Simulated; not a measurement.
**Notes on Cu3SbS4**

```
Cu Sb S
1.0
    -2.68959    2.68959    5.37120
     2.68959   -2.68959    5.37120
     2.68959    2.68959   -5.37120
Cu Sb S
3 1 4
Direct
  0.50000 0.50000 0.00000
  0.75000 0.25000 0.50000
  0.25000 0.75000 0.50000
  0.00000 0.00000 0.00000
  0.38700 0.38700 0.51000
  0.61300 0.12300 0.00000
  0.87700 0.87700 0.49000
  0.12300 0.61300 0.00000
```

Method: r2SCAN, with U_eff = 5.69 eV on Cu d (all-electron-ortho-atomic projectors), collinear spin; PAW, plane waves to 500 eV, 5×5×5 Γ-centred mesh, gaussian occupations (width 0.1209 eV), atoms fixed.

The state carries no moments; the state need not be the lowest.

(1) Give the Bader charges.

(2) What is the character of the valence top and the conduction bottom?

(3) Where is the largest force?

(4) Metal or insulator? Give the gap.

(5) Describe some of the short contacts.

Origin: a database entry at a rescaled volume. 

Results:

(1) Bader charges in e: Cu +0.48, Sb +1.56, S -0.75. In the mean Sb gives up most and S takes most.

(2) Within 0.7 eV of the edges, the states project mainly on S p (66 %) and Cu d (29 %) below the gap and on S p (60 %) and Sb s (24 %) above it.

(3) The largest is on S7 (and as large on other atoms): 0.39 eV/Å, components (0.07, 0.07, -0.38). It makes 122° with the line to a nearest neighbour, Cu2 at 2.29 Å.

(4) The gap is 0.52 eV, direct at the points sampled.

(5) Cu–S at 2.29 Å: least valence density 0.51 e/Å³ and ELF 0.20 there. Sb–S at 2.40 Å: least valence density 0.63 e/Å³ and ELF 0.57 there. Both are smooth PAW fields, read partly inside the augmentation spheres.

Cost: the run behind this (8 atoms in its input) took 2.9 min of wall time on one thread (processor not recorded). The program was a development build.
